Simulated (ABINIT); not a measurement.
Here is an ABINIT 10.8.3 (patched build) calculation.

Contents of run.abi:

```
# Pseudopotentials
pp_dirpath "./"
pseudos "Au.GGA_PBE-dft.xml, Mn.GGA_PBE-dft.xml"

# Structure
acell 3*1.0
rprim
     5.8606422215     0.0000000000     0.0000000000
     0.0000000000     5.8606422215     0.0000000000
     0.0000000000     0.0000000000     6.0832849635
ntypat 2
znucl 79 25
natom 2
typat 1 2
xred
     0.0000000000     0.0000000000     0.0000000000
     0.5000000000     0.5000000000     0.5000000000
chkprim 0
chksymtnons 0
tolsym 1.0e-6

# Plane-wave basis
ecut 15.4
pawecutdg 30.8
pawxcdev 0

# k points
kptopt 1
ngkpt 6 6 6
nshiftk 1
shiftk 0.0 0.0 0.0

# Exchange and correlation
ixc 11

# Bands and occupations
nband 22
occopt 3
tsmear 0.05 eV

# Spin
nsppol 2
spinat
     0.0000000000     0.0000000000     0.0000000000
     0.0000000000     0.0000000000     4.0000000000

# DFT+U
usepawu 4
lpawu 2 2
upawu 3.5 5.3 eV
jpawu 0.0 0.0 eV

# SCF cycle
nstep 100
tolvrs 1.0e-9

# Output
iomode 3
prtwf 0
prtden 0
prteig 0
prtebands 0
enunit 1
prtvol 2
```

Potentials or basis: unnamed-code PAW PBE default generated set, frozen core.

The run is started by

```sh
$ mpirun --bind-to none -np 4 abinit run.abi > log 2>&1
```

Task: Predict the band gap on the k mesh.

Result: None (metal or under the smearing width).

Task: What does it give for the pressure?

Result: 7.0 GPa.

Task: Estimate the net moment.

Result: 3.89 μB per cell.

Task: Estimate the site moments.

Result: Au +0.07; Mn +3.80 μB.

Eigenvalues of the final occupation matrices:
```tsv
site	spin	trace	eigenvalues
atom 1	1	4.61	0.91 0.91 0.91 0.94 0.94
atom 1	2	4.47	0.88 0.88 0.88 0.92 0.93
atom 2	1	4.65	0.92 0.92 0.92 0.95 0.95
atom 2	2	0.73	0.04 0.04 0.20 0.20 0.23
```

Caveat: the U is typed as a test and isn't derived for this compound; the atomic spheres overlap. Spin-orbit coupling is left out, which matters for the levels of Au.

Timing: the PBE+U single point behind this (2 atoms in its input) took 45 s of wall time on 4 MPI ranks of Arm Neoverse V2. The host was shared, so the time is rough.
